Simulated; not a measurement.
**TlBi₂: distorted cells**

All numbers below come from DFT PBE, scalar-relativistic, plane waves, PAW.

Settings: cutoff 420 eV, Γ-centred mesh 9×9×12 on the computed 3-atom cell, Gaussian smearing of 0.10 eV; no spin polarisation.

Reference cell:

```xyz
3
Lattice="5.7087 0.0000 0.0000 -2.8543 4.9438 0.0000 0.0000 0.0000 3.3938" Properties=species:S:1:pos:R:3 pbc="T T T"
Tl    0.0000    0.0000    0.0000
Bi    2.8543    1.6479    1.6969
Bi    0.0000    3.2959    1.6969
```

Each variant moves atoms of this cell by the vectors given, if any (Å), and then applies a symmetric strain (tensor components, Cartesian axes). The reference cell isn't relaxed at this level. Energies are per atom at zero smearing, counted from the lowest variant. Pressure is positive in compression.

1. strain (xx yy zz yz xz xy, %) -2.08 -2.08 6.92 0.00 0.00 0.00
2. strain (xx yy zz yz xz xy, %) -1.43 -1.43 -2.93 0.00 0.00 0.00
3. strain (xx yy zz yz xz xy, %) -3.02 -3.02 5.98 0.00 0.00 0.00
4. strain (xx yy zz yz xz xy, %) -3.73 -3.73 -0.73 0.00 0.00 0.00

```
result  ΔE (meV/atom) P (GPa)
     A            0.9     0.44
     B            7.2     1.65
     C           29.9     5.53
     D            0.0     3.84
```

**Question.** Which variant gave which result?

**Answer.** A is 1, B is 3, C is 4, D is 2. The pressure falls as the cell grows: from the smallest volume to the largest the variants are 4, 2, 3, 1.

Spin–orbit coupling is left out, which can shift energies with elements as heavy as these.

Cost: 4 timed runs behind this (PBE single point; inputs of 3 atoms) needed 8.9 to 12 s of wall time each, on one thread (processor not recorded). The program was a development build.
